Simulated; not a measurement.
All numbers below come from an electronic-structure code, DFT PBE, scalar-relativistic, plane waves, PAW. All cells share a 420 eV cutoff and Γ-centred k meshes spaced at most about 0.3 Å⁻¹ (about 0.25 or finer for metals, 2π included). No spin polarisation.

Temperature and zero-point effects are left out.

Two forms of VH₂ were relaxed alike.

1.

```yaml
crystal:
  lattice:
    - [2.59652, 0.00000, 0.00000]
    - [-1.29826, 2.24865, 0.00000]
    - [0.00000, 0.00000, 11.30140]
  atoms:
    - { symbol: V, position: [0.00000, 0.00000, 0.25000] }
    - { symbol: V, position: [0.00000, 0.00000, 0.75000] }
    - { symbol: H, position: [0.33333, 0.66667, 0.34959] }
    - { symbol: H, position: [0.66667, 0.33333, 0.84959] }
    - { symbol: H, position: [0.33333, 0.66667, 0.15041] }
    - { symbol: H, position: [0.66667, 0.33333, 0.65041] }
```

2.

```yaml
crystal:
  lattice:
    - [0.00000, 2.10500, 2.10500]
    - [2.10500, 0.00000, 2.10500]
    - [2.10500, 2.10500, 0.00000]
  atoms:
    - { symbol: V, position: [0.00000, 0.00000, 0.00000] }
    - { symbol: H, position: [0.75000, 0.75000, 0.75000] }
    - { symbol: H, position: [0.25000, 0.25000, 0.25000] }
```

Question: Which form is favoured at zero pressure, and by what margin per atom?

Answer: Cell 2 is lower, by 0.31 eV/atom. Cell 1 has space group P6_3/mmc (No. 194), 11.0 Å³/atom and no gap on its mesh; cell 2 has the fluorite type, space group Fm-3m (No. 225), 6.2 Å³/atom and no gap. Counting H atoms around V (those within 1.25 times the shortest such distance or 1.15 times the sum of covalent radii), cell 1 has V 6 and cell 2 has V 8. In cell 1, around V lie 6 H at 1.87 Å and 6 V at 2.60 Å; around H lie 3 V at 1.87 Å. In cell 2, V is surrounded by 8 H at 1.82 Å; H has 4 V at 1.82 Å and 6 H at 2.11 Å. Origin: cell 1, invented; cell 2, reached from a cell as deposited in COD, among other starts.

No dispersion correction is applied, so the spacing and binding between layers, chains or molecules are poorly described (P6_3/mmc), and this can change margins and order among such cells. With hydrogen, zero-point motion can shift such differences by 10 meV/atom or more. Cells relaxed within their symmetry can be saddle points.
